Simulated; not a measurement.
MgH₂Se₂O₈: Electric field gradients

The cell is a Materials Project structure (computed, not necessarily an observed phase) whose atoms were relaxed with PBE, the cell held.

Space group P2_1/c (No. 14); a = 5.2122, b = 8.6906, c = 8.5727 Å, β = 118.47°.

| site | Wyckoff | site symmetry | x | y | z |
| --- | --- | --- | --- | --- | --- |
| Mg | 2a | -1 | 0.0000 | 0.0000 | 0.0000 |
| H | 4e | 1 | 0.5612 | 0.9862 | 0.3462 |
| Se | 4e | 1 | 0.3346 | 0.8186 | 0.7851 |
| O11 | 4e | 1 | 0.6899 | 0.0802 | 0.3971 |
| O13 | 4e | 1 | 0.3436 | 0.3514 | 0.5432 |
| O17 | 4e | 1 | 0.9405 | 0.3680 | 0.6837 |
| O21 | 4e | 1 | 0.6960 | 0.1366 | 0.7800 |

One atom of each set is listed.

Computed with an electronic-structure code: DFT, PBE, plane waves and PAW, scalar-relativistic, 420 eV cutoff, Γ-centred 5×3×3 k-points, Fermi–Dirac smearing 0.02 eV.

Conventions: |V_zz| ≥ |V_yy| ≥ |V_xx|, η = (V_xx − V_yy)/V_zz, C_Q = eQV_zz/h.

²⁵Mg: I = 5/2, Q = 199.4 mb; ²H: I = 1, Q = 2.858 mb; ¹⁷O: I = 5/2, Q = -25.58 mb. Q values from Pyykkö, Mol. Phys. 116, 1328 (2018).

Question: Give the quadrupolar parameters of the distinct sites.

Answer: 

```json
{"site": "Mg", "atoms": "2", "first shell": "6 O at 2.09–2.15 Å", "V_zz (10²¹ V/m²)": "0.70", "η": "0.28", "C_Q (MHz)": "3.38"}
{"site": "H", "atoms": "4", "first shell": "1 O at 1.01 Å; also 1 O at 1.65 Å", "V_zz (10²¹ V/m²)": "2.60", "η": "0.21", "C_Q (MHz)": "0.180"}
{"site": "Se", "atoms": "4", "first shell": "4 O at 1.64–1.74 Å", "V_zz (10²¹ V/m²)": "6.29", "η": "0.41", "C_Q (MHz)": "–"}
{"site": "O11", "atoms": "4", "first shell": "1 H at 1.01 Å, 1 Se at 1.74 Å, angle 106°", "V_zz (10²¹ V/m²)": "-15.69", "η": "0.97", "C_Q (MHz)": "9.71"}
{"site": "O13", "atoms": "4", "first shell": "1 Se at 1.65 Å, 1 Mg at 2.09 Å, angle 133°", "V_zz (10²¹ V/m²)": "18.20", "η": "0.16", "C_Q (MHz)": "-11.3"}
{"site": "O17", "atoms": "4", "first shell": "1 Se at 1.64 Å, 1 Mg at 2.09 Å, angle 136°", "V_zz (10²¹ V/m²)": "18.32", "η": "0.05", "C_Q (MHz)": "-11.3"}
{"site": "O21", "atoms": "4", "first shell": "1 Se at 1.66 Å, 1 Mg at 2.15 Å; also 1 H at 1.65 Å", "V_zz (10²¹ V/m²)": "18.01", "η": "0.26", "C_Q (MHz)": "-11.1"}
```

At O13, O17 and O21 V_zz points along the shorter of its two bonds, to Se (within 2°) in each case. At H V_zz points along its bond to O (within 2°).

Se has no stable isotope with a ground-state quadrupole moment in the table, so no C_Q is given.

Where η is near 1 the sign of V_zz means little.

The run behind this (26 atoms in its input) needed 2.5 min of wall time on one thread of Arm Neoverse V2, with a peak memory of 0.93 GiB. Command: `dft run input.yaml --threads 1 --pin off --max-ram 3072MiB --backend cpu --events-out ev --progress --plain --runs-dir out`. The host was shared with other jobs. The program was a development build.
